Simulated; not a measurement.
# Sn (diamond type): a single-point run

Wanted: a converged single-point run for Sn (diamond type), and a check of what comes out. The structure is shown as the input types it.

Program: an electronic-structure code. Level of theory: DFT, PBE, all-electron PAW with datasets made for the crystal, scalar-relativistic. These are calculated values, not measurements.

**Experimental background.**

Gray tin (α-Sn): measured properties of the diamond-structure phase

In gray tin each atom is bound covalently to four tetrahedral neighbours in the diamond structure (Fd-3m), and reference works give a cubic lattice constant of 6.4892 Å at room temperature [4] and a density of 5.75 g/cm³ [7]. This open structure is the stable one only below the transition to metallic white tin at 286.2 K, so gray tin at room temperature is metastable.

The two phases lie close in energy. Forming gray tin from white tin at the transition has a compiled enthalpy of −2.25 kJ/mol [2]. That figure includes the thermal and zero-point energies of both phases, whose difference is not negligible beside so small a quantity, and it should not be equated with a static energy difference.

The lattice vibrations were measured on a bulk crystal at 90 K by inelastic neutron scattering, and the frequencies are quoted here from a compilation. The optical mode at Γ lies at 6.00 ± 0.06 THz [1]. At X the modes are TA 1.25 ± 0.06, LA/LO 4.67 ± 0.06 and TO 5.51 ± 0.08 THz; at L they are TA 1.00 ± 0.04, LA 4.15 ± 0.04, LO 4.89 ± 0.08 and TO 5.74 ± 0.12 THz [1]. The compiled molar heat capacity at constant pressure is 19.09 J/(mol K) at 100 K [1] and 25.656 J/(mol K) at the transition [2]. A compiled standard entropy of 44.8 J/(mol K) [8] is slightly above the usual value, near 44.

The bonding leaves no gap between filled and empty states: the compiled band gap at 300 K is 0.0 eV [6], as expected of a zero-gap semimetal. The light electron at Γ8 has a density-of-states mass of 0.0236 ± 0.0002 m₀ at 1.3 K [10]. Interband magnetoreflection gives hole masses of 0.195 m₀ at Γ8 and 0.058 m₀ at Γ7 [10]. Infrared reflectance at room temperature gives a high-frequency dielectric constant of 24 [9].

At higher energies, reflectance shows a valence-band splitting of 0.47 eV in the E1 peak [14]. The same compilation places the X4 to X1 transition at 3.5 eV at room temperature [14], but this is an old assignment of the E2 peak, and the number is safer as a peak position than as a level separation at X.

One value comes from a strained film. For 20 nm of α-Sn grown by molecular-beam epitaxy on InSb(100), under about 0.22 % in-plane compression, conversion electron Mössbauer spectroscopy at room temperature gives a ¹¹⁹Sn isomer shift of 2.13 ± 0.01 mm/s relative to SnO₂ [5]. The α-Sn peak dominates the spectra, with a small SnO₂ peak beside it [5].

Some values filed under gray tin belong to white tin and are no test of the diamond structure. Among them are the superconducting critical temperature of 3.722 ± 0.001 K [13], the resistivity of 11.4 × 10⁻⁶ Ω cm at 20 °C [11] and the sublimation enthalpy of 301.2 ± 1.7 kJ/mol at 298.15 K [3]. A linear expansion coefficient of 21.2 × 10⁻⁶ /K at room temperature [12] probably belongs there too, since gray tin expands far less.

Sources

[1] a printed reference work, on heat capacities and phonon frequencies of group IV semiconductors
[2] a printed reference work, on thermodynamic properties of polymorphic elements and minerals
[3] a printed reference work, on standard thermochemical values of elements and compounds
[4] a printed reference work, on crystal structure and properties of common semiconductors
[5] "Structural and electronic properties of the pure and stable elemental 3D topological Dirac semimetal $\alpha$-Sn" (2019, arXiv:1912.01470)
[6] a printed reference work, on band gaps and properties of common semiconductors
[7] a printed reference work, on properties of elemental and III-V semiconductors
[8] a printed reference work, on standard thermodynamic properties of inorganic and organic substances
[9] a printed reference work, on dielectric, optical and structural data of semiconductors
[10] a printed reference work, on effective masses and transport in group IV semiconductors
[11] a printed reference work, on electrical resistivities of metals, alloys and insulators
[12] a printed reference work, on dielectric and thermal expansion data for electronic materials
[13] a printed reference work, on critical temperatures and properties of superconducting elements
[14] a printed reference work, on interband reflectance and modulation spectroscopy of semiconductors

The runs below aren't set against these values.

## 1. Starting point

The structure is cubic, space group Fd-3m (No. 227). The conventional cell has a = 6.521 Å, b = 6.521 Å, c = 6.521 Å, α = 90.00°, β = 90.00°, γ = 90.00°. Sn (site symmetry -43m) is surrounded by 4 Sn at 2.82 Å.

Structure file:

```xyz
2
Lattice="0.0000 3.2605 3.2605 3.2605 0.0000 3.2605 3.2605 3.2605 0.0000" Properties=species:S:1:pos:R:3 pbc="T T T"
Sn    0.0000    0.0000    0.0000
Sn    1.6302    1.6302    1.6302
```

## 2. The run

File input.yaml:

```yaml
crystal:
  lattice:
    - [0.0, 3.2604978867, 3.2604978867]
    - [3.2604978867, 0.0, 3.2604978867]
    - [3.2604978867, 3.2604978867, 0.0]
  atoms:
    - { symbol: Sn, position: [0.0, 0.0, 0.0] }
    - { symbol: Sn, position: [0.25, 0.25, 0.25] }
kpoints:
  mp_grid: { grid: [1, 1, 1] }
scf:
  occupations: { method: fermi_dirac, width: 0.05 }
  max_iter: 100
hamiltonian:
  xc: pbe
  pseudopotentials: { kind: all_electron, datasets: crystal }
output:
  forces: true
  stress: true
  eigenvalues: true
  efg: { contact_densities: true }
```

Run with:

```sh
$ dft run input.yaml --threads 1 --pin off --max-ram 2048MiB --backend cpu --events-out ev --progress --plain --runs-dir out
```

Q: Will this input give a usable result? If not, why, and what should change?

The run converged and reported no error, with warnings (crystal datasets made, gradients without spin orbit). It gives a pressure of 59 GPa, which is large; a structure far from rest gives such values too, whatever the setting.

Look at the input: kpoints.mp_grid.grid is [1, 1, 1]. The zone is sampled at a single point, which suits only large cells or molecules.

The test: set kpoints.mp_grid.grid to [9, 9, 9].

Run times: of two timed runs behind this (inputs of 2 atoms), the shorter needed 0.96 s of wall time and the longer 5.2 s, on one thread of Arm Neoverse V1. The hosts were shared with other jobs. The program was a development build.
